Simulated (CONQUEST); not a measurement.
TaS2 under changes of volume

One of the cells (18.984 Å³/atom); the others are scaled copies at fixed shape and fractional positions:

```
Ta S
1.0
     3.35000    0.00000    0.00000
     0.00000    5.80237    0.00000
     0.00000    0.00000    5.86000
Ta S
2 4
Direct
  0.00000 0.00000 0.00000
  0.50000 0.50000 0.00000
  0.00000 0.33333 0.25000
  0.50000 0.83333 0.25000
  0.00000 0.66667 0.75000
  0.50000 0.16667 0.75000
```

```yaml
Program: CONQUEST 1.3
Functional: PBE
Potentials_or_basis: PseudoDojo NC PBE, DZP, grid of 32 × 60 × 60 points
k_mesh: 8 × 5 × 5
Occupations: fermi-dirac, width 0.05 eV
Spin: no spin polarisation
```

```tsv
volume (Å³/atom)	energy over the lowest point (meV/atom)	pressure (GPa)	largest force (eV/Å)
17.845	149.18	21.7	2.647
18.225	?	?	?
18.605	66.77	13.5	1.798
18.984	38.95	10.0	1.420
19.364	19.20	6.8	1.076
19.744	6.39	4.0	0.744
20.123	0.00	1.5	0.447
```

Problem. What does the run at 18.225 Å³/atom give?

Solution. Energy over the lowest point 103.12 meV/atom; pressure 17.3 GPa; largest force 2.203 eV/Å.

Worked out: A Birch-Murnaghan fit of order 3 (a polynomial in V^(-2/3)) to the other rows has its minimum at 20.35 Å³/atom, just outside them, with B0 = V·E''(V) = 124 GPa and B' = 4.3 at fixed shape and positions, which overstates the stiffness. It gives 103.13 meV/atom at 18.225 Å³/atom, against the run's 103.12, and -dE/dV = 17.3 GPa, against 17.3.

Energies are extrapolated to zero smearing.

Caveats: this functional lacks dispersion, which binds the layers, so the pressure and a relaxed spacing across them are unreliable; the basis of atomic orbitals isn't converged, which shifts pressures, moduli and gaps; forces of over 1 eV/Å show positions far from the minimum, so gaps and moduli don't describe the material at rest (some runs).

Run times: 7 timed runs behind this (PBE equation of state) took 68 to 74 s of wall time each (median 71 s), on one thread of Intel Xeon Platinum 8488C (Sapphire Rapids). Launch command: `Conquest`. The hosts were shared, so the times are rough.
